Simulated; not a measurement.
Which YAML input does this script hand to the engine? (Python API)

The script, `brh.py`:
```python
# -*- coding: utf-8 -*-
import dft as az
import numpy as np

vectors = np.array([
    [3.37707, 0.0, 0.0],
    [-1.68854, 2.92463, 0.0],
    [0.0, 0.0, 4.09568],
])
brh = (
    az.Lattice.of(vectors)
    .atom('B', (0.0, 0.0, 0.0))
    .atom('B', (0.0, 0.0, 0.5))
    .atom('Rh', (2 / 3, 1 / 3, 0.75))
    .atom('Rh', (1 / 3, 2 / 3, 0.25))
)

path = [
    ('G', (0.0, 0.0, 0.0)),
    ('M', (0.5, 0.0, 0.0)),
    ('K', (0.33333, 0.33333, 0.0)),
    ('G', (0.0, 0.0, 0.0)),
]
model = (
    brh.calculation()
    .functional('pbe')
    .kpoints(9, 9, 6)
    .occupations('Fermi-Dirac', width=0.05)
    .band_structure([point for _, point in path], intervals=6)
)
def show(event):
    row = event['data']
    if event['event'] == 'scf_iter' and row.get('free_energy_ev') is not None:
        print(f'  iteration {row["iter"]:3d}  F = {row["free_energy_ev"]:.6f} eV  residual {row["dr2_ev"]:.2e}')


result = model.session().plan().execute(on_event=show)
r = result.report

print('%-22s %14.5f eV' % ('F = E - TS', r['free_energy_ev']))
print('%-22s %14.5f eV' % ('E', r['internal_energy_ev']))
print('%-22s %14.5f eV' % ('Harris-Foulkes', r['harris_foulkes_ev']))
print('%-22s %14.5f eV' % ('Fermi level', r['fermi_energy_ev']))

bands = result.band_structure()
fermi = bands.fermi_energy_ev
for spin, channel in enumerate(bands.channels):
    print('channel', spin, '- levels within 6 eV of the Fermi level')
    for i, (label, _) in enumerate(path):
        levels = channel.eigenvalues_ev[i * 6] - fermi
        print(f'  {label:3s}', ' '.join(f'{e:7.3f}' for e in levels if abs(e) < 6))
```

```console
$ python brh.py
DeckWarning: basis.ecutwfc = 420 eV, auto-derived from the records' recommended cutoffs: set by B (normal level)
  iteration   5  F = -13119.180792 eV  residual 9.86e-08
  iteration   6  F = -13119.180792 eV  residual 6.10e-09
F = E - TS               -13119.18079 eV
E                        -13119.17685 eV
Harris-Foulkes           -13119.18079 eV
Fermi level                  19.38372 eV
channel 0 - levels within 6 eV of the Fermi level
  G    -3.861  -3.861  -3.680  -3.383  -3.383  -2.837  -2.837  -2.277  -0.013   5.688   5.688
  M    -5.777  -5.738  -5.040  -3.817  -3.776  -2.009  -1.950  -1.239  -0.746  -0.376   1.207   3.280   4.636
  K    -5.852  -5.851  -4.842  -4.842  -3.322  -3.322  -1.526  -1.526  -0.810  -0.655   0.982   4.550   5.746
  G    -3.861  -3.861  -3.680  -3.383  -3.383  -2.837  -2.837  -2.277  -0.013   5.688   5.688
```
(Warnings from the package without file and line.)

`input.yaml`:
```yaml
crystal:
  lattice:
    - [3.37707, 0.0, 0.0]
    - [-1.68854, 2.92463, 0.0]
    - [0.0, 0.0, 4.09568]
  atoms:
    - { symbol: B, position: [0.0, 0.0, 0.0] }
    - { symbol: B, position: [0.0, 0.0, 0.5] }
    - { symbol: Rh, position: [0.6666666666666666, 0.3333333333333333, 0.75] }
    - { symbol: Rh, position: [0.3333333333333333, 0.6666666666666666, 0.25] }
kpoints:
  mp_grid:
    grid: [9, 9, 6]
  band_path:
    path:
      - [0.0, 0.0, 0.0]
      - [0.5, 0.0, 0.0]
      - [0.33333, 0.33333, 0.0]
      - [0.0, 0.0, 0.0]
    npoints: 6
hamiltonian:
  xc: pbe
scf:
  occupations:
    method: fermi_dirac
    width: 0.05
```

Caveats:
- Total energies depend on the potentials; only differences at equal settings carry meaning. A total without «per atom» is that of the cell as typed.
- The computed bands are complete only to about 2.4 eV above the Fermi level.
- For a metal this k-point mesh is coarse: on a finer one energies can move by several to tens of meV an atom and pressures by half a GPa or more, differences at one mesh by less.
- The zero of the levels is a convention of the potentials, so an absolute Fermi energy is no work function.
- This cell is a computed structure, which may not be the phase found in nature.
- Gaps and levels are Kohn-Sham values on a finite set of k-points, without spin-orbit coupling.
- Cost: roughly 3 core-seconds.

(A comment or docstring line of the script was reworded after the run, the code is as it ran; lines on the test bed's own set-up are left out of the output.)
